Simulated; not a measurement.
**Sr$_{2}$ZnN$_{2}$, one cell by several methods**

```
Sr Zn N
1.0
    -1.92840    1.92840    6.46750
     1.92840   -1.92840    6.46750
     1.92840    1.92840   -6.46750
Sr Zn N
2 1 2
Direct
  0.34090 0.34090 0.00000
  0.65910 0.65910 0.00000
  0.00000 0.00000 0.00000
  0.14490 0.14490 0.00000
  0.85510 0.85510 0.00000
```

Atoms are numbered in the order listed.

The cell is COD entry 1005019, as deposited and not checked against the literature; nothing was relaxed.

Levels of theory: DFT, PBE, PAW with the program's default frozen-core files, scalar-relativistic; DFT, PBE, all-electron PAW with datasets made for the crystal, scalar-relativistic; DFT, PBE, all-electron LAPW, scalar-relativistic.

For PAW: a Γ-centred 7×7×9 k mesh, Fermi–Dirac smearing of 0.01 eV, cutoff 420 eV, no spin polarisation; this mesh doesn't keep the crystal's whole symmetry, which leaves small spurious terms. The crystal-made all-electron datasets (AE datasets) take a cutoff of 460 eV at this cell. LAPW targets a basis error of 0.5 meV/atom. The runs share mesh, smearing and spin set-up. Plane-wave (PAW) pressures include the program's estimate of the Pulay term.

Stress and pressure are positive in compression.

Levels count from the top of the valence band.

| quantity | PAW | AE datasets | LAPW |
| --- | --- | --- | --- |
| pressure (GPa) | -0.38 | -0.36 | -0.36 |
| stress xx (GPa) | 0.82 | 0.82 | 0.83 |
| stress zz (GPa) | ? | -2.74 | -2.74 |
| force on N4, z (eV/Å) | ? | -0.588 | -0.588 |
| band gap (eV) | 0.707 | 0.709 | 0.709 |
| highest filled level at X (eV) | -0.434 | -0.433 | -0.433 |
| lowest empty level at X (eV) | 0.960 | 0.960 | 0.960 |
| highest filled level at S (eV) | -0.894 | -0.894 | -0.894 |
| lowest empty level at S (eV) | 1.092 | 1.093 | 1.093 |
| highest filled level at N (eV) | -0.905 | -0.905 | -0.905 |
| lowest empty level at N (eV) | 1.097 | 1.099 | 1.099 |

Question: Give the missing entry: row "force on N4, z (eV/Å)", column "PAW".

Answer: -0.597.

Question: Give the missing entry: row "stress zz (GPa)", column "PAW".

Answer: -2.79.

Time and hardware: 3 timed runs behind this (inputs of 5 atoms) took 27 s to 5.4 min of wall time each, on 2 threads (processor not recorded). The program was a development build.
